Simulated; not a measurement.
## WS₂: work and stress of cleavage

All numbers below come from an electronic-structure code, DFT PBEsol, scalar-relativistic, plane waves, PAW. Settings: plane waves to 420 eV, k-mesh 2×9×3 (Γ-centred), Gaussian smearing 0.05 eV. Spin–orbit coupling is left out, which matters for the heavy elements here. No spin polarisation. Energies are free energies at this smearing, counted from the undisturbed cell; pressure is positive in compression.

The starting cell (relaxed at this level; this form isn't the usual structure):

```xyz
12
Lattice="-1.5729 -2.7243 16.9534 1.5729 -2.7243 0.0000 9.4373 5.4486 0.0000" Properties=species:S:1:pos:R:3 pbc="T T T"
W     9.9396    3.9224    0.0000
W     2.0751    1.1981    0.0000
W     5.2209    1.1981    0.0000
W     6.7938    3.9224    0.0000
S     2.0751   -2.4344   15.3865
S     3.6480    0.2900   15.3865
S     6.7938    0.2900   15.3865
S    -1.0707   -2.4344   15.3865
S     2.0751   -2.4344    1.5669
S     3.6480    0.2900    1.5669
S     6.7938    0.2900    1.5669
S     8.3667    3.0143    1.5669
```

The cell holds layers and no dispersion correction was added, so their binding is poorly described.

The cut lies on the cell's a–b face, a (1 0 1) plane (indices in the standard cell, whose axes needn't be the Cartesian ones shown) of area 54.02 Å², between layers 0.65 Å apart. Vector c is lengthened by d along the normal with the atoms' Cartesian places fixed: one unrelaxed cut a cell. The traction is positive where the two halves pull on each other.

```csv
d (Å),energy (J/m²),traction (GPa)
-0.30,0.26,-18.3
0.00,0.00,0.0
0.25,0.14,10.8
0.50,0.50,17.0
1.00,1.41,15.3
1.50,2.01,9.0
2.00,2.38,6.0
3.00,2.76,2.0
4.50,2.89,0.3
6.00,2.91,0.1
```

What are the work of separation and the cleavage stress, and do they fit the universal binding curve?

The energy levels off near W ≈ 2.91 J/m² (the traction is down to 0.1 GPa), the energy of the two unrelaxed faces, 1.46 J/m² each on average. The largest sampled traction is 17.0 GPa at d = 0.50 Å, and a parabola through it and its two neighbours peaks at σ_max ≈ 18.6 GPa, d ≈ 0.71 Å. The curve E = W[1 − (1 + d/ℓ)exp(−d/ℓ)] peaks in traction at d = ℓ with σ_max = W/(eℓ); with 1 J/m² per Å = 10 GPa this W and σ_max give ℓ = 0.58 Å. A parabola through that curve at the same three d peaks at 0.65 Å, against 0.71 Å here, a fair fit. The cut parts unlike faces (W and S); in an ionic crystal that makes them polar, and the energy then depends on the thickness of the slab. The opened faces are metallic here, and spin polarisation, left out, could lower W. Real crystals break at far lower stress, because cracks concentrate it, and on the plane of lowest W, which needn't be this one.

The cut is rigid; relaxing the faces lowers these energies and usually the stresses.

The gap closes along the scan, which can put kinks into the curve.

Cost: 10 runs of about 13 core-minutes in all, on Intel Xeon 6975P-C (Granite Rapids) (shared hosts).